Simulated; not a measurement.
# YHg: distorted cells

All numbers below come from DFT PBE, scalar-relativistic, plane waves, PAW.

Settings: cutoff 420 eV, Γ-centred mesh 12×12×12 on the computed 2-atom cell, Gaussian smearing of 0.10 eV; no spin polarisation.

Reference cell:

```yaml
crystal:
  lattice:
    - [3.68200, 0.00000, 0.00000]
    - [0.00000, 3.68200, 0.00000]
    - [0.00000, 0.00000, 3.68200]
  atoms:
    - { symbol: Y, position: [0.50000, 0.50000, 0.50000] }
    - { symbol: Hg, position: [0.00000, 0.00000, 0.00000] }
```

Each variant moves atoms of this cell by the vectors given, if any (Å), and then applies a symmetric strain (tensor components, Cartesian axes). The reference cell isn't relaxed at this level. Energies are per atom at zero smearing, counted from the lowest variant. Pressure is positive in compression.

1. strain (xx yy zz yz xz xy, %) 2.30 2.30 2.30 0.00 0.00 0.00
2. strain (xx yy zz yz xz xy, %) 1.53 1.53 1.53 0.00 0.00 0.00
3. strain (xx yy zz yz xz xy, %) -0.65 -0.65 -0.65 0.00 0.00 0.00
4. strain (xx yy zz yz xz xy, %) -0.73 -0.73 -0.73 0.00 0.00 0.00

```tsv
variant	ΔE (meV/atom)	P (GPa)	largest force (eV/Å)	gap on mesh (eV)	space group
1	4.7	-1.91	0.00	0	Pm-3m
2	0.0	-0.57	0.00	0	Pm-3m
3	?	?	?	?	?
4	18.8	4.39	0.00	0	Pm-3m
```

**Question.** Give the withheld rows.

**Answer.**
```json
{"variant": "3", "ΔE (meV/atom)": "17.1", "P (GPa)": "4.17", "largest force (eV/Å)": "0.00", "gap on mesh (eV)": "0", "space group": "Pm-3m"}
```

Spin-orbit coupling is left out, which matters for the bands of heavy elements.

Time and hardware: 4 timed runs behind this (PBE single point; inputs of 2 atoms) took 5.1 to 7.2 s of wall time each, on one thread (processor not recorded). Launch command: `dft run input.yaml --threads 1 --pin off --max-ram 1331MiB --backend cpu --events-out ev --progress --plain --runs-dir out`. The program was a development build.
